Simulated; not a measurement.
# Li3Bi: single point with PBE

The system is Li3Bi.

```
CELL_PARAMETERS angstrom
0.06691 3.34550 3.34550
3.34550 0.06691 3.34550
3.41241 3.41241 0.00000
ATOMIC_POSITIONS crystal
Bi 0.00000 0.00000 0.00000
Li 0.25000 0.25000 0.25000
Li 0.50000 0.50000 0.50000
Li 0.75000 0.75000 0.75000
```

The cell comes from a database or a generator and needn't be the stable form of this composition.

The cell isn't the ideal one: strained by +4 %.

| Property | Result |
| --- | --- |
| Program | unnamed code |
| Task | single point |
| Functional | PBE |
| Potentials or basis | built-in PAW |
| Cutoff | 420 eV (not typed: the program's choice for these potentials) |
| k mesh | 5 × 5 × 5 |
| Occupations | fermi-dirac, width 0.05 eV |
| Spin | no spin polarisation |

```
Pressure               : 0.5 GPa
Largest force          : 0.014 eV/Å
Band gap on the k mesh : 0.42 eV, indirect (least direct gap 0.85 eV)
```

Forces on the atoms (eV/Å):
```
Bi   0.000  0.000  0.000
Li   0.000  0.000  0.014
Li   0.000  0.000  0.000
Li   0.000  0.000 -0.014
```

Stress tensor (GPa, compression positive):
```
 0.47 -1.69  0.00
-1.69  0.47  0.00
 0.00  0.00  0.45
```

Levels at points of the mesh, in eV from the valence-band top:
```
           k point  band 8  band 9  band 10  band 11  band 12  band 13  band 14  band 15  band 16
(0.00, 0.00, 0.00)  -21.99  -10.84    -0.25    -0.13     0.00     0.85     2.62     2.84     2.98
```

It took 1.5 s on 2 threads of Intel(R) Xeon(R) Processor @ 2.70GHz (shared host), peak memory 0.38 GiB.

Caveat: odd divisions of the mesh miss points on the zone boundary, where band edges often lie, so the gap on the mesh can be too wide; spin-orbit coupling is left out, which as a rule narrows the gap of such compounds by several tenths of an eV. A k mesh can miss the band edges.
